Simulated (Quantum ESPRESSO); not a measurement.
Runs of Quantum ESPRESSO 7.5 on CuO. The structure is orthorhombic, space group Cccm (No. 66). Conventional cell: a = 3.982 Å, b = 4.307 Å, c = 5.156 Å, α = 90.00°, β = 90.00°, γ = 90.00°. Cu (site symmetry 2/m) has 4 O at 1.95 Å as nearest neighbours. O (site symmetry 222) is surrounded by 4 Cu at 1.95 Å. Measurements of this composition are mostly on another form, of space group No. 15.

```csv
task,level,potentials or basis,cell,k mesh,cutoff (eV),SCF threshold,symmetry,form of the LDA correlation,mesh quality,gap on the mesh (eV),pressure (GPa),V0 of scaled cells (Å³/atom),B0 (GPa)
single point,PBEsol,GBRV 1.5 PBEsol,as given,9 × 9 × 5,762,8e-10 Ry,-,-,not flagged,none,-5.6,-,-
equation of state,r2SCAN,SG15 PBE 1.2,as given,4 × 4 × 2,1197,1e-08 Ry,off,-,coarse,-,-,(a),174
band structure,PBEsol,GBRV 1.5 PBEsol,as given,9 × 9 × 5,762,8e-10 Ry,-,-,not flagged,none,-5.6,-,-
single point,PBEsol,GBRV 1.5 PBEsol,"atoms moved at random, drawn with an rms of 0.05 Å",9 × 9 × 5,762,8e-10 Ry,-,-,not flagged,none,-5.3,-,-
band structure,LDA,GBRV 1.5 LDA,as given,9 × 9 × 5,762,8e-10 Ry,-,PZ81,not flagged,none,-11.5,-,-
equation of state,PBEsol,GBRV 1.5 PBEsol,as given,9 × 9 × 5,762,8e-10 Ry,-,-,not flagged,-,-,10.71,174
```

Alike in all rows: no spin polarisation; smearing fermi-dirac 0.05 eV.

**Question.** Fill in the values left out.

**Answer.** (a) 10.74.

Caveats: some runs use coarse meshes; the run has no spin polarisation; semilocal functionals often make such compounds metallic where correlation or magnetic order opens a gap, which also shifts bond lengths (some runs); the cell was scaled at fixed shape and fractional positions, which overstates the stiffness of a crystal with free parameters, most of all of layers and chains (some runs); the potentials were made for another functional, which shifts forces and pressure (some runs).

A gap of «none» marks a metal or a gap under the smearing width.

Wall times with 4 atoms in the input: PBEsol single point (2 runs), 1.7 to 2.6 min each; PBEsol band structure, 2.2 min; LDA band structure, 2.2 min; PBEsol equation of state, 10 min; r2SCAN equation of state, 12 min. They ran on 2 MPI ranks of Arm Neoverse V1. Launch command of the longest: `OMP_NUM_THREADS=1 mpirun -n 2 pw.x -nk 2 -in pw.in > pw.out`. Each time covers all that its run computed. The hosts were shared, so the times are rough.
